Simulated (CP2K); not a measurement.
Runs of CP2K 2026.2 on CaC2. Symmetry: I4/mmm, No. 139, tetragonal system. Conventional cell: a = 3.869 Å, b = 3.869 Å, c = 6.404 Å, α = 90.00°, β = 90.00°, γ = 90.00°. Around Ca (site symmetry 4/mmm) lie 10 C at 2.58 to 2.81 Å. C (site symmetry 4mm) has 1 C at 1.25 Å as nearest neighbours. The cell comes from a database or a generator and needn't be the stable form of this composition.

```tsv
level	potentials or basis	smearing	points a segment of the path (NPOINTS)	bands added on the path	CUTOFF of the grids	gap on the mesh (eV)	pressure (GPa)	largest force (eV/Å)
PBEsol	POTENTIAL_UZH Ca GTH-PBE-q10, C GTH-PBE-q4; TZVP-MOLOPT-PBE-GTH basis	fermi-dirac 0.0259 eV	10	6	450 Ry	1.21	-0.3	1.00
r2SCAN	POTENTIAL_UZH Ca GTH-SCAN-q10, C GTH-SCAN-q4; TZVP-MOLOPT-SCAN-GTH basis	fermi-dirac 0.0259 eV	10	2	675 Ry	1.70	(c)	(b)
TB-mBJ	POTENTIAL_UZH Ca GTH-PBE-q10, C GTH-PBE-q4; TZVP-MOLOPT-PBE-GTH basis	fermi-dirac 0.01 eV	6	6	675 Ry	1.82	-	-
LDA	GTH_POTENTIALS Ca GTH-PADE-q10, C GTH-PADE-q4; TZVP-MOLOPT-PBE-GTH basis	fermi-dirac 0.0259 eV	10	2	450 Ry	1.21	-4.1	(a)
```

Alike in all rows: task band structure; no spin polarisation; cell as given; k mesh 10 × 10 × 10.

Task: Fill in the values left out.

Result: (a) 0.12; (b) 0.15; (c) -0.4.

Caveats: the basis of atomic orbitals isn't converged, which shifts pressures, moduli and gaps; the potentials were made for another functional, which shifts forces and pressure (some runs); this is a model potential without an energy functional, so only levels have meaning (some runs).

Wall times with 3 atoms in the input: LDA band structure, 82 s; PBEsol band structure, 82 s; r2SCAN band structure, 2.7 min; TB-mBJ band structure, 3.3 min. They ran on one thread of Arm Neoverse N1. Launch command: `OMP_NUM_THREADS=1 cp2k.psmp -i cac2_bands.inp -o cac2_bands.out`. Each time covers all that its run computed. The hosts were shared with other jobs.
